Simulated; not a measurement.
Defect calculation, host AlAs

These are results of DFT PBE, scalar-relativistic, plane waves, PAW, not measurements. Run with 420 eV cutoff, 2×2×2 k-mesh, Gaussian smearing of 0.01 eV, collinear spin in charge 0 alone.

Host crystal, relaxed:

```
Al As
1.0
     4.04165    0.00000    0.00000
    -2.02083    3.50017    0.00000
     0.00000    0.00000    6.64117
Al As
2 2
Direct
  0.33333 0.66667 0.00070
  0.66667 0.33333 0.50070
  0.33333 0.66667 0.37530
  0.66667 0.33333 0.87530
```

Supercell of 48 atoms, rows in host cell vectors: 2 2 1; -2 0 1; 0 -2 1. Atoms relax at the host's cell, keeping the symmetry that the supercell leaves at the site. The cell is small, so energies carry finite-size errors of tenths of an eV. The host's Kohn–Sham gap is 1.70 eV. Atoms are taken from and returned to the elements' standard states. Charged cells are corrected for image charges with the computed static dielectric tensor (mean 11.5) and aligned with the host's potential at far atoms (alignment terms reach 0.04 eV). No band-filling term is added, and the Fermi level counts from the host's valence band top.

The defect is an interstitial at (0.000, 0.000, 0.179) of the host cell.

| charge | E_f at the valence band top (eV) | over the neutral state (eV) | moment (μB) | largest move (Å) | atoms near the site |
| --- | --- | --- | --- | --- | --- |
| +1 | 1.77 | -0.12 | 0.00 | 1.81 | 3 As at 2.29 Å, 3 Al at 2.48 Å |
| 0 | 1.90 | 0.00 | 1.00 | 0.71 | 3 Al at 2.24 Å, 3 As at 2.75 Å |
| -1 | 1.93 | 0.03 | 0.00 | 0.56 | 3 Al at 2.06 Å |

Among the charges computed the stable one is +1 at the valence band top, changing to -1 at 0.08 eV. In charge 0 the cell has partly filled bands: a level of the defect may be part filled, the carrier may sit in the host's bands, or levels may cross between the k points, so transitions that involve it are doubtful. Other sites of the defect weren't tried.

**Question.** Which element is it? Judge by the nearest distance in charge 0 and covalent radii.
A. Y
B. Cs
C. Rb
D. H
E. K

**Answer.** D. The nearest neighbour is Al at 2.24 Å, and the summed covalent radii with Al are 3.65 Å for Cs, 1.52 Å for H, 3.24 Å for K, 3.41 Å for Rb, 3.11 Å for Y, so H fits best. Bonds can miss such sums by a tenth of an ångström or more.

Run times: 7 of the runs behind this needed 1.9 s to 8.8 min of wall time each (median 27 s), on 1 to 4 threads of Arm Neoverse V1 (where recorded). For example: PBE single point (48 atoms), 27 s on 4 threads; PBE relaxation (3 runs, 49 atoms), 2.6 to 8.8 min each on 4 threads. Launch command of the longest: `dft run input.yaml --threads 4 --pin off --max-ram 10240MiB --backend cpu --events-out ev --progress --plain --runs-dir out`. The times give a sense of scale, and aren't a controlled comparison. Some machines were shared, so the times are rough. The program was a development build.
